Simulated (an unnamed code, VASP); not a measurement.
# Two plane-wave programs on Cr

File INCAR:

```
SYSTEM = Cr
ALGO = Fast
EDIFF = 1E-6
ENCUT = 520
GGA = PS
ISIF = 2
ISMEAR = 0
LASPH = .TRUE.
LCHARG = .FALSE.
LREAL = .FALSE.
LWAVE = .FALSE.
NBANDS = 12
NELM = 100
PREC = Accurate
SIGMA = 0.15
```

KPOINTS

```
k-points
0
G
  24 24 24
  0 0 0
```

Contents of POSCAR:

```
Cr
1.0
   -1.4779987500      1.4779987500      1.4059012500
    1.4779987500     -1.4779987500      1.4059012500
    1.4779987500      1.4779987500     -1.4059012500
Cr
1
Direct
    0.0000000000      0.0000000000      0.0000000000
```

Input for the unnamed code:

```yaml
crystal:
  lattice:
    - [-1.47799875, 1.47799875, 1.40590125]
    - [1.47799875, -1.47799875, 1.40590125]
    - [1.47799875, 1.47799875, -1.40590125]
  atoms:
    - { symbol: Cr, position: [0.0, 0.0, 0.0] }
basis:
  ecutwfc: 420
kpoints:
  mp_grid: { grid: [24, 24, 24] }
hamiltonian:
  xc: pbesol
scf:
  occupations: { method: gaussian, width: 0.15 }
output:
  forces: true
  stress: true
  eigenvalues: true
```

Change from the starting cell: strain +0.025 along x and y, -0.025 along z, atoms carried along.

Alike in both runs: task single point; functional PBEsol; k mesh 24 × 24 × 24; occupations gaussian, width 0.15 eV; no spin polarisation.

```csv
,VASP,unnamed code
version,VASP 6.6.1,unnamed code
potentials or method,"VASP PAW PBE potentials, release 64 (Cr_pv)","scalar-relativistic, plane waves, PAW"
plane-wave cutoff (eV),520,420
valence electrons in the cell,12,14
```

```csv
,VASP,unnamed code,unnamed code less VASP
gap on the k mesh at the Fermi level (eV),none,none,-
pressure (GPa),-22.4,-21.9,+0.44
largest component of the traceless stress (GPa),10.23,10.31,+0.082
```

A gap of «none» marks a metal or a gap that the smearing closes. The two sets of potentials don't hold the same shells in valence.

Caveats: so large a pressure means that the cell lies far from this level's equilibrium, or that cutoff or potentials fall short (VASP); the potentials were made for another functional, which shifts forces and pressure (VASP); the run has no spin polarisation. Spin polarisation is off, so any magnetic state and its effect on volume and gap are missing.

Time and hardware:

|  | unnamed code | VASP |
| --- | --- | --- |
| wall time | 8.5 s | not given |
| run on | 1 thread | 1 core |
| processor | Arm Neoverse V1 | Intel Xeon Platinum 8488C (Sapphire Rapids) |
| launch command | `dft run input.yaml --threads 1 --pin off --max-ram 2560MiB --backend cpu --events-out ev --progress --plain --runs-dir out` | `mpirun -np 1 vasp_std > vasp.out` |

Each time is that of a single run on a host shared with other jobs, which can slow it. A time includes anything else that the run computed. The unnamed code was a development build. These times show the scale of the cost.
